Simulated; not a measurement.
The system is MnNi3.

```xyz
4
Lattice="3.5930 0.0000 0.0000 0.0000 3.5930 0.0000 0.0000 0.0000 3.5930" Properties=species:S:1:pos:R:3 pbc="T T T"
Ni    1.7965    1.7965    0.0000
Ni    1.7965    0.0000    1.7965
Ni    0.0000    1.7965    1.7965
Mn    0.0000    0.0000    0.0000
```

Base run:

| Property | Result |
| --- | --- |
| Program | unnamed code |
| Functional | PBEsol |
| Potentials or basis | built-in PAW |
| Cutoff | 420 eV (not typed: the program's choice for these potentials) |
| k mesh | 6 × 6 × 6 |
| Occupations | fermi-dirac, width 0.05 eV |
| Spin | collinear spin, ferromagnetic start |
| Starting moments | [1.5, 1.5, 1.5, 6.0] μB |
| Fixed moment | 10.5 μB |

Its results: pressure 23.0 GPa; site moments Ni +1.73; Mn +4.22 μB.

Question: The run is repeated on the same cell with these changes: fixed moment from 10.5 μB to 8.8 μB; moments at the start from [1.5, 1.5, 1.5, 6.0] to [1.26, 1.26, 1.26, 5.03]. What comes out?

Answer: Pressure 7.9 GPa; site moments Ni +1.41; Mn +3.94 μB.

Caveats: the total moment is fixed, so each spin has its own Fermi level; the PAW data sets come from PBE, with cores solved anew for the run's functional, which leaves a small shift of forces and pressure; the thresholds are loose for stress.

Two timed runs behind this (PBEsol single point; inputs of 4 atoms) took 3.8 s of wall time each, on 2 threads of Arm Neoverse V2. Launch command: `dft run input.yaml --threads 2 --pin off --max-ram 5632MiB --backend cpu --events-out ev --progress --plain --runs-dir out`. The hosts were shared, so the times are rough. The program was a development build.
